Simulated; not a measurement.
Runs of the program on SnS. It takes space group Fm-3m (No. 225, cubic). The conventional cell has a = 5.800 Å, b = 5.800 Å, c = 5.800 Å, α = 90.00°, β = 90.00°, γ = 90.00°. Sn (site symmetry m-3m) has 6 S at 2.90 Å as nearest neighbours. S (site symmetry m-3m) has 6 Sn at 2.90 Å as nearest neighbours. Measurements of this composition are mostly on another form, of space group No. 62.

```csv
task,level,cell,cutoff (eV),points for each segment of the path,gap on the mesh (eV),pressure (GPa),relaxed volume (Å³/atom)
relaxation of cell and atoms,LDA,relaxed,420,-,(a),0.0,23.02
band structure,r2SCAN,as given,500,14,-,(b),-
band structure,PBEsol,as given,420,14,-,-1.8,-
relaxation of cell and atoms,BLYP,relaxed,420,-,0.00,0.0,(d)
relaxation of cell and atoms,revPBE,relaxed,420,-,0.37,0.0,25.57
band structure,revPBE,as given,420,14,-,2.6,-
band structure,BLYP,as given,420,14,0.40,5.6,-
relaxation of cell and atoms,RPBE,relaxed,420,-,0.31,0.0,(c)
```

Alike in all rows: potentials or basis built-in PAW; no spin polarisation; k mesh 8 × 8 × 8; smearing fermi-dirac 0.05 eV.

Estimate the missing entries.

(a) 0.72; (b) 0.2; (c) 25.82; (d) 26.93.

Caveats: spin-orbit coupling is left out, which moves the levels of the heavy elements; the PAW data sets come from PBE, with cores solved anew for the run's functional, which leaves a small shift of forces and pressure; the plane-wave basis is chosen anew once the cell has moved, so the energies of steps on either side of that aren't comparable (some runs); the volume moved by +10 % from the deposited cell, more than functionals usually miss (some runs); the k mesh misses the band edges, so the gap on the mesh is wider than the one along the path (some runs).

A k mesh can miss the band edges, and the runs leave out spin-orbit coupling on Sn.

Time and hardware: 8 timed runs behind this (inputs of 2 atoms) took 2.1 to 6.7 s of wall time each (median 4.1 s), on 2 threads of Arm Neoverse V1. Among them: revPBE band structure, 2.1 s; BLYP band structure, 2.2 s; LDA cell relaxation, 4.1 s; revPBE cell relaxation, 4.2 s; BLYP cell relaxation, 4.4 s; r2SCAN band structure, 6.7 s. The times give a sense of scale, and aren't a controlled comparison. The hosts were shared with other jobs. The program was a development build.
